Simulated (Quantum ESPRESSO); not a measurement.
## NiO2 in Quantum ESPRESSO: the effect of target pressure

The system is NiO2.

```
CELL_PARAMETERS angstrom
2.43770 -1.40705 0.00000
2.43770 1.40705 0.00000
-1.60732 0.00000 4.52531
ATOMIC_POSITIONS crystal
Ni 0.00000 0.00000 0.00000
O 0.26200 0.26200 0.76900
O 0.73800 0.73800 0.23100
```

Alike in all runs:

```yaml
Program: Quantum ESPRESSO 7.5
Task: relaxation of cell and atoms
Functional: LDA
Potentials_or_basis: SSSP 1.3 efficiency PBE
Cutoff: 857 eV
Density_cutoff: 6884 eV
k_mesh: 6 × 6 × 3
Occupations: fermi-dirac, width 0.05 eV
Spin: collinear spin, ferromagnetic start
Starting_moments: "[1.0, 0.0, 0.0] μB"
```

Each run relaxes the cell or the atoms first.

```tsv
target pressure	relaxed volume (Å³/atom)	gap on the mesh (eV)
2 GPa	?	?
5 GPa	8.80	1.01
10 GPa	8.47	1.00
20 GPa	8.03	1.01
```

**Question.** What does the run with target pressure 2 GPa give?

**Answer.** Relaxed volume 9.09 Å³/atom; gap on the mesh 1.03 eV.

Worked out: A straight line through the other rows of the relaxed volume, of slope -0.0503 Å³/atom per GPa, extrapolates to 8.92 Å³/atom, against the run's 9.09. A straight line through the other rows of the gap on the mesh, of slope 0.000143 eV per GPa, extrapolates to 1.01 eV, against the run's 1.03.

Caveats: all runs use coarse meshes; the potentials were made for another functional, which shifts forces and pressure; an odd mesh through Γ misses points on the zone boundary, where band edges often lie; the volume moved by over 15 % at a fixed basis, so the end points are rough (some runs).

Run times: 4 timed runs behind this (LDA cell relaxation; inputs of 3 atoms) needed 18 to 19 min of wall time each, on 2 MPI ranks of Intel Xeon at 2.5 GHz (Skylake/Cascade Lake). Launch command: `OMP_NUM_THREADS=1 mpirun -n 2 pw.x -nk 2 -in pw.in > pw.out`. The hosts were shared with other jobs.
